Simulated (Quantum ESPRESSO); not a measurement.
# CuCl (P6_3mc) in Quantum ESPRESSO: convergence with k mesh

Aim: find how far k mesh must go before the results for CuCl settle, at PBE. This setting moves, with any that are tied to it; all else stays.

All numbers are computed with Quantum ESPRESSO 7.5; they aren't measurements. Logs are shortened: lines on timing, memory, paths and dates and some standing lists are left out, and cuts for length are marked.

**1. The structure**

Symmetry: P6_3mc, No. 186, hexagonal system. The conventional cell has a = 3.910 Å, b = 3.910 Å, c = 6.420 Å, α = 90.00°, β = 90.00°, γ = 120.00°. Around Cu (site symmetry 3m) lie 4 Cl at 2.38 to 2.47 Å. Around Cl (site symmetry 3m) lie 4 Cu at 2.38 to 2.47 Å.

**2. With k mesh 1 × 1 × 1**

File pw.in:

```
&CONTROL
  calculation = 'scf'
  prefix = 'pwscf'
  outdir = './tmp'
  pseudo_dir = './pseudo'
  tprnfor = .true.
  tstress = .true.
  disk_io = 'nowf'
/
&SYSTEM
  ibrav = 0
  nat = 4
  ntyp = 2
  ecutwfc = 88
  nbnd = 36
  occupations = 'smearing'
  smearing = 'gaussian'
  degauss = 0.00367493
/
&ELECTRONS
  conv_thr = 8d-10
  electron_maxstep = 120
  mixing_beta = 0.5
/
ATOMIC_SPECIES
Cu    63.5460 Cu_ONCV_PBE-1.2.upf
Cl    35.4500 Cl_ONCV_PBE-1.2.upf
CELL_PARAMETERS angstrom
   3.9100000000    0.0000000000    0.0000000000
  -1.9550000000    3.3861593288    0.0000000000
   0.0000000000    0.0000000000    6.4200000000
ATOMIC_POSITIONS crystal
Cu     0.6666666667    0.3333333333    0.5000000000
Cu     0.3333333333    0.6666666667    0.0000000000
Cl     0.6666666667    0.3333333333    0.8850000000
Cl     0.3333333333    0.6666666667    0.3850000000
K_POINTS automatic
1 1 1 0 0 0
```

Potentials or basis: SG15 PBE 1.2.

The run is started by

```bash
OMP_NUM_THREADS=1 pw.x -in pw.in > pw.out
```

pw.out:

```text
This program is part of the open-source Quantum ESPRESSO suite
     for quantum simulation of materials; please cite
[... 9 lines left out ...]
     --------------------
     sticks:   dense  smooth     PW     G-vecs:    dense   smooth      PW
     Sum        1333    1333    337                63961    63961    7969

     Using Slab Decomposition

     bravais-lattice index     =            0
     lattice parameter (alat)  =       7.3888  a.u.
     unit-cell volume          =     573.6088 (a.u.)^3
     number of atoms/cell      =            4
     number of atomic types    =            2
     number of electrons       =        52.00
     number of Kohn-Sham states=           36
     kinetic-energy cutoff     =      88.0000  Ry
     charge density cutoff     =     352.0000  Ry
     scf convergence threshold =      8.0E-10
     mixing beta               =       0.5000
     number of iterations used =            8  plain     mixing
     Exchange-correlation= PBE
                           (   1   4   3   4   0   0   0)

     celldm(1)=   7.388829  celldm(2)=   0.000000  celldm(3)=   0.000000
     celldm(4)=   0.000000  celldm(5)=   0.000000  celldm(6)=   0.000000

     crystal axes: (cart. coord. in units of alat)
               a(1) = (   1.000000   0.000000   0.000000 )
               a(2) = (  -0.500000   0.866025   0.000000 )
               a(3) = (   0.000000   0.000000   1.641944 )

     reciprocal axes: (cart. coord. in units 2 pi/alat)
               b(1) = (  1.000000  0.577350 -0.000000 )
               b(2) = (  0.000000  1.154701  0.000000 )
               b(3) = (  0.000000 -0.000000  0.609034 )

     PseudoPot. # 1 for Cu read from file:
     Cu_ONCV_PBE-1.2.upf
     Pseudo is Norm-conserving, Zval = 19.0
     Generated using ONCVPSP code by D. R. Hamann
     Using radial grid of  602 points,  6 beta functions with:
                l(1) =   0
                l(2) =   0
                l(3) =   1
                l(4) =   1
                l(5) =   2
                l(6) =   2

     PseudoPot. # 2 for Cl read from file:
     Cl_ONCV_PBE-1.2.upf
     Pseudo is Norm-conserving, Zval =  7.0
     Generated using ONCVPSP code by D. R. Hamann
     Using radial grid of  602 points,  4 beta functions with:
                l(1) =   0
                l(2) =   0
                l(3) =   1
                l(4) =   1

     atomic species   valence    mass     pseudopotential
     Cu               19.00    63.54600     Cu( 1.00)
     Cl                7.00    35.45000     Cl( 1.00)

     12 Sym. Ops. (no inversion) found ( 6 have fractional translation)

   Cartesian axes

     site n.     atom                  positions (alat units)
         1        Cu     tau(   1) = (   0.5000000   0.2886751   0.8209719  )
         2        Cu     tau(   2) = (  -0.0000000   0.5773503   0.0000000  )
         3        Cl     tau(   3) = (   0.5000000   0.2886751   1.4531202  )
         4        Cl     tau(   4) = (  -0.0000000   0.5773503   0.6321483  )

     number of k points=     1  Gaussian smearing, width (Ry)=  0.0037
                       cart. coord. in units 2pi/alat
        k(    1) = (   0.0000000   0.0000000   0.0000000), wk =   2.0000000

     Dense  grid:    63961 G-vectors     FFT dimensions: (  45,  45,  80)

     Initial potential from superposition of free atoms

     starting charge      51.9374, renormalised to      52.0000
     Starting wfcs are random

     Self-consistent Calculation

     iteration #  1     ecut=    88.00 Ry     beta= 0.50
     Davidson diagonalization with overlap
     ethr =  1.00E-02,  avg # of iterations = 15.0

     total energy              =    -790.17665659 Ry
     estimated scf accuracy    <       0.58944304 Ry

     iteration #  2     ecut=    88.00 Ry     beta= 0.50
     Davidson diagonalization with overlap
     ethr =  1.13E-03,  avg # of iterations =  2.0

     total energy              =    -790.06996272 Ry
     estimated scf accuracy    <       0.98394324 Ry

     iteration #  3     ecut=    88.00 Ry     beta= 0.50
     Davidson diagonalization with overlap
     ethr =  1.13E-03,  avg # of iterations =  2.0

     total energy              =    -790.34130956 Ry
     estimated scf accuracy    <       0.14526126 Ry

     iteration #  4     ecut=    88.00 Ry     beta= 0.50
     Davidson diagonalization with overlap
     ethr =  2.79E-04,  avg # of iterations =  1.0

     total energy              =    -790.32498828 Ry
     estimated scf accuracy    <       0.05606129 Ry

     iteration #  5     ecut=    88.00 Ry     beta= 0.50
     Davidson diagonalization with overlap
     ethr =  1.08E-04,  avg # of iterations =  2.0

     total energy              =    -790.33130392 Ry
     estimated scf accuracy    <       0.00290817 Ry

     iteration #  6     ecut=    88.00 Ry     beta= 0.50
     Davidson diagonalization with overlap
     ethr =  5.59E-06,  avg # of iterations =  2.0

     total energy              =    -790.33149359 Ry
     estimated scf accuracy    <       0.00060351 Ry

     iteration #  7     ecut=    88.00 Ry     beta= 0.50
     Davidson diagonalization with overlap
     ethr =  1.16E-06,  avg # of iterations =  2.0

     total energy              =    -790.33154764 Ry
     estimated scf accuracy    <       0.00011697 Ry

     iteration #  8     ecut=    88.00 Ry     beta= 0.50
     Davidson diagonalization with overlap
     ethr =  2.25E-07,  avg # of iterations =  2.0

     total energy              =    -790.33156131 Ry
     estimated scf accuracy    <       0.00000527 Ry

     iteration #  9     ecut=    88.00 Ry     beta= 0.50
     Davidson diagonalization with overlap
     ethr =  1.01E-08,  avg # of iterations =  2.0

     total energy              =    -790.33156288 Ry
     estimated scf accuracy    <       0.00000200 Ry

     iteration # 10     ecut=    88.00 Ry     beta= 0.50
     Davidson diagonalization with overlap
     ethr =  3.84E-09,  avg # of iterations =  2.0

     total energy              =    -790.33156314 Ry
     estimated scf accuracy    <       0.00000007 Ry

     iteration # 11     ecut=    88.00 Ry     beta= 0.50
     Davidson diagonalization with overlap
     ethr =  1.42E-10,  avg # of iterations =  2.0

     total energy              =    -790.33156314 Ry
     estimated scf accuracy    <       0.00000003 Ry

     iteration # 12     ecut=    88.00 Ry     beta= 0.50
     Davidson diagonalization with overlap
     ethr =  4.92E-11,  avg # of iterations =  2.0

     End of self-consistent calculation

          k = 0.0000 0.0000 0.0000 (  7969 PWs)   bands (ev):

  -103.8351-103.8351 -61.3212 -61.3209 -61.2933 -61.2933 -61.2932 -61.2932
    -8.9578  -8.5400   1.1378   2.7062   2.7062   2.7469   2.7469   2.8790
     5.5214   5.5214   5.7023   5.7023   5.7962   6.6719   6.6719   6.8851
     7.1563   7.1563   7.5282   9.6113  13.7105  13.8102  13.8102  14.0292
    14.8196  14.8196  17.2888  17.2888

     the Fermi energy is     7.3445 ev

!    total energy              =    -790.33156315 Ry
     estimated scf accuracy    <          5.3E-10 Ry
     smearing contrib. (-TS)   =      -0.00000001 Ry
     internal energy E=F+TS    =    -790.33156314 Ry

     The total energy is F=E-TS. E is the sum of the following terms:
     one-electron contribution =    -648.98621078 Ry
     hartree contribution      =     340.14878695 Ry
     xc contribution           =     -82.13519453 Ry
     ewald contribution        =    -399.35894479 Ry

     convergence has been achieved in  12 iterations

     Forces acting on atoms (cartesian axes, Ry/au):

     atom    1 type  1   force =    -0.00000000   -0.00000000    0.07226130
     atom    2 type  1   force =     0.00000000    0.00000000    0.07226130
     atom    3 type  2   force =     0.00000000    0.00000000   -0.07226130
     atom    4 type  2   force =     0.00000000    0.00000000   -0.07226130

     Total force =     0.144523     Total SCF correction =     0.000075

     Computing stress (Cartesian axis) and pressure

          total   stress  (Ry/bohr**3)                   (kbar)     P=      204.67
   0.00186552  -0.00000000   0.00000000          274.43       -0.00        0.00
  -0.00000000   0.00186552   0.00000000           -0.00      274.43        0.00
   0.00000000   0.00000000   0.00044293            0.00        0.00       65.16

=------------------------------------------------------------------------------=
   JOB DONE.
=------------------------------------------------------------------------------=
```

It took 6.5 s on 1 thread of Arm Neoverse V2, shared host; peak memory 0.09 GiB.

What came out:

* Free energy: -10753.0087 eV
* Pressure: 20.5 GPa
* Largest force: 1.858 eV/Å
* Band gap on the k mesh: 0.37 eV, direct

**3. With k mesh 2 × 2 × 1**

Edit pw.in of step 2 so:

```diff
@@ -37,2 +37,2 @@
 K_POINTS automatic
-1 1 1 0 0 0
+2 2 1 0 0 0
```

Potentials or basis: SG15 PBE 1.2.

The run is started by

```bash
OMP_NUM_THREADS=1 pw.x -in pw.in > pw.out
```

Wall time 11 s (1 thread of Arm Neoverse V2, shared host); peak memory 0.1 GiB.

What came out:

| Property | Result |
| --- | --- |
| Free energy | -10760.5908 eV |
| Pressure | -1.1 GPa |
| Largest force | 0.051 eV/Å |
| Band gap on the k mesh | 0.59 eV, direct |

**4. With k mesh 3 × 3 × 1**

Edit pw.in of step 3 so:

```diff
@@ -37,2 +37,2 @@
 K_POINTS automatic
-2 2 1 0 0 0
+3 3 1 0 0 0
```

The run is started by

```bash
OMP_NUM_THREADS=1 pw.x -in pw.in > pw.out
```

It took 16 s on 1 thread of Arm Neoverse V2, shared host; peak memory 0.11 GiB.

Results:

* Free energy: -10760.9757 eV
* Pressure: -2.1 GPa
* Largest force: 0.128 eV/Å
* Band gap on the k mesh: 0.55 eV, direct

**5. With k mesh 4 × 4 × 2**

Edit pw.in of step 4 so:

```diff
@@ -37,2 +37,2 @@
 K_POINTS automatic
-3 3 1 0 0 0
+4 4 2 0 0 0
```

The run is started by

```bash
OMP_NUM_THREADS=1 pw.x -in pw.in > pw.out
```

Wall time 41 s (1 thread of Arm Neoverse V2, shared host); peak memory 0.14 GiB.

Results:

```
Free energy            : -10760.8724 eV
Pressure               : -1.8 GPa
Largest force          : 0.062 eV/Å
Band gap on the k mesh : 0.53 eV, direct
```

**6. With k mesh 5 × 5 × 2**

Edit pw.in of step 5 so:

```diff
@@ -37,2 +37,2 @@
 K_POINTS automatic
-4 4 2 0 0 0
+5 5 2 0 0 0
```

Potentials or basis: SG15 PBE 1.2.

The run is started by

```bash
OMP_NUM_THREADS=1 pw.x -in pw.in > pw.out
```

Run time: 52 s. Hardware: 1 thread of Arm Neoverse V2, shared host; peak memory 0.14 GiB.

The run converged. Its results:

* Free energy: -10760.8822 eV
* Pressure: -1.8 GPa
* Largest force: 0.057 eV/Å
* Band gap on the k mesh: 0.54 eV, direct

**7. With k mesh 6 × 6 × 3**

Edit pw.in of step 6 so:

```diff
@@ -37,2 +37,2 @@
 K_POINTS automatic
-5 5 2 0 0 0
+6 6 3 0 0 0
```

The run is started by

```bash
OMP_NUM_THREADS=1 pw.x -in pw.in > pw.out
```

Wall time 72 s (1 thread of Arm Neoverse V2, shared host); peak memory 0.16 GiB.

Results (log left out):

```yaml
Free_energy: -10760.8833 eV
Pressure: -1.8 GPa
Largest_force: 0.059 eV/Å
Band_gap_on_the_k_mesh: 0.54 eV, direct
```

**8. With k mesh 7 × 7 × 3**

Edit pw.in of step 7 so:

```diff
@@ -37,2 +37,2 @@
 K_POINTS automatic
-6 6 3 0 0 0
+7 7 3 0 0 0
```

The run is started by

```bash
OMP_NUM_THREADS=1 pw.x -in pw.in > pw.out
```

Wall time 81 s (1 thread of Arm Neoverse V2, shared host); peak memory 0.17 GiB.

The run converged. Its results:

* Free energy: -10760.8839 eV
* Pressure: -1.8 GPa
* Largest force: 0.058 eV/Å
* Band gap on the k mesh: 0.54 eV, direct

**9. With k mesh 8 × 8 × 4**

Edit pw.in of step 8 so:

```diff
@@ -37,2 +37,2 @@
 K_POINTS automatic
-7 7 3 0 0 0
+8 8 4 0 0 0
```

Potentials or basis: SG15 PBE 1.2.

The run is started by

```bash
OMP_NUM_THREADS=1 pw.x -in pw.in > pw.out
```

Run time: 2.5 min. Hardware: 1 thread of Arm Neoverse V2, shared host; peak memory 0.23 GiB.

The run converged. Its results:

```
Free energy            : -10760.8842 eV
Pressure               : -1.8 GPa
Largest force          : 0.059 eV/Å
Band gap on the k mesh : 0.54 eV, direct
```

**10. With k mesh 10 × 10 × 4**

Edit pw.in of step 9 so:

```diff
@@ -37,2 +37,2 @@
 K_POINTS automatic
-8 8 4 0 0 0
+10 10 4 0 0 0
```

The run is started by

```bash
OMP_NUM_THREADS=1 pw.x -in pw.in > pw.out
```

Wall time 3.5 min (1 thread of Arm Neoverse V2, shared host); peak memory 0.28 GiB.

It converged, with:

| Property | Result |
| --- | --- |
| Free energy | -10760.8843 eV |
| Pressure | -1.8 GPa |
| Largest force | 0.059 eV/Å |
| Band gap on the k mesh | 0.54 eV, direct |

**11. The series at a glance**

| k mesh | energy less the tightest run, at zero smearing (meV/atom) | pressure (GPa) | largest force (eV/Å) | gap on the mesh (eV) | SCF cycles | CPU time (s) | peak memory (GiB) |
| --- | --- | --- | --- | --- | --- | --- | --- |
| 1 × 1 × 1 | 1968.90 | 20.47 | 1.858 | 0.372 | 12 | 6.5 | 0.09 |
| 2 × 2 × 1 | 73.38 | -1.12 | 0.051 | 0.589 | 10 | 11 | 0.1 |
| 3 × 3 × 1 | -22.84 | -2.13 | 0.128 | 0.552 | 10 | 16 | 0.11 |
| 4 × 4 × 2 | 2.98 | -1.75 | 0.062 | 0.534 | 10 | 41 | 0.14 |
| 5 × 5 × 2 | 0.53 | -1.80 | 0.057 | 0.536 | 10 | 52 | 0.14 |
| 6 × 6 × 3 | 0.26 | -1.79 | 0.059 | 0.536 | 10 | 72 | 0.16 |
| 7 × 7 × 3 | 0.11 | -1.79 | 0.058 | 0.536 | 10 | 81 | 0.17 |
| 8 × 8 × 4 | 0.02 | -1.79 | 0.059 | 0.536 | 10 | 150 | 0.23 |
| 10 × 10 × 4 | 0.00 | -1.79 | 0.059 | 0.536 | 10 | 210 | 0.28 |

Against the tightest run, the energy stays within 1 meV/atom from 5 × 5 × 2 on; the pressure stays within 0.1 GPa from 4 × 4 × 2 on; the largest force stays within 0.005 eV/Å from 4 × 4 × 2 on; the gap on the mesh stays within 0.01 eV from 4 × 4 × 2 on. Meshes of other sizes hit other points, so gaps and Fermi surfaces needn't settle smoothly. The tightest run that finished is the yardstick and may itself not be fully converged.

Caveats: this potential file gives levels or pressures that part from those of other sets.
